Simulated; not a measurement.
# Random displacements in Al2O3

Method: DFT PBE, scalar-relativistic, plane waves, PAW. Settings: plane waves to 420 eV, k-mesh 6×4×8 (Γ-centred), Gaussian smearing 0.05 eV. No spin polarisation. Energies are free energies at this smearing, counted from the undisturbed cell; pressure is positive in compression.

The undisturbed cell (relaxed at this level; this form isn't the usual structure):

```yaml
crystal:
  lattice:
    - [4.71218, 0.00000, 0.00000]
    - [0.00000, 9.70354, 0.00000]
    - [0.00000, 0.00000, 3.02571]
  atoms:
    - { symbol: Al, position: [0.43174, 0.32956, 0.50000] }
    - { symbol: Al, position: [0.56826, 0.67044, 0.50000] }
    - { symbol: Al, position: [0.93174, 0.17044, 0.00000] }
    - { symbol: Al, position: [0.06826, 0.82956, 0.00000] }
    - { symbol: O, position: [0.75455, 0.22696, 0.50000] }
    - { symbol: O, position: [0.00000, 0.00000, 0.00000] }
    - { symbol: O, position: [0.74545, 0.72696, 0.00000] }
    - { symbol: O, position: [0.25455, 0.27304, 0.00000] }
    - { symbol: O, position: [0.24545, 0.77304, 0.50000] }
    - { symbol: O, position: [0.50000, 0.50000, 0.50000] }
```

After a displacement of all atoms with no net shift and a strain of the cell, the run gives ΔE = 139.7 meV/atom; stress (xx, yy, zz, yz, xz, xy; compression positive) (-0.40, 11.98, -20.58, 2.88, 1.28, 0.41) GPa; gap on the mesh 3.20 eV.

| atom | Fx (eV/Å) | Fy | Fz |
| --- | --- | --- | --- |
| Al1 | -1.087 | -2.650 | 0.295 |
| Al2 | 0.680 | -0.797 | -0.452 |
| Al3 | -0.977 | 2.657 | -0.380 |
| Al4 | 1.237 | -2.465 | 0.199 |
| O5 | 0.853 | -1.263 | 0.087 |
| O6 | -0.127 | -0.166 | -0.033 |
| O7 | -0.681 | 0.003 | 0.495 |
| O8 | 0.654 | 0.430 | 0.036 |
| O9 | -0.984 | 0.876 | -0.031 |
| O10 | 0.432 | 3.374 | -0.218 |

Task: Which displacements (Å, in the unstrained cell) and strain were applied?

Result:
```
atom ux uy uz
 Al1  -0.01   0.00   0.04
 Al2  -0.02   0.02  -0.01
 Al3  -0.02  -0.02   0.02
 Al4  -0.02   0.05   0.03
  O5   0.00   0.02   0.02
  O6   0.04   0.01  -0.05
  O7   0.00  -0.04  -0.01
  O8   0.00   0.00  -0.01
  O9   0.00   0.02  -0.01
 O10   0.05  -0.06  -0.02
```
Strain (Voigt, engineering shear): (-0.0320, -0.0219, 0.1025, -0.0940, -0.0121, -0.0216).

Cost: 1 run of about 1.4 core-minutes, on Intel Xeon Processor @ 2.50GHz (Skylake/Cascade Lake) (shared hosts).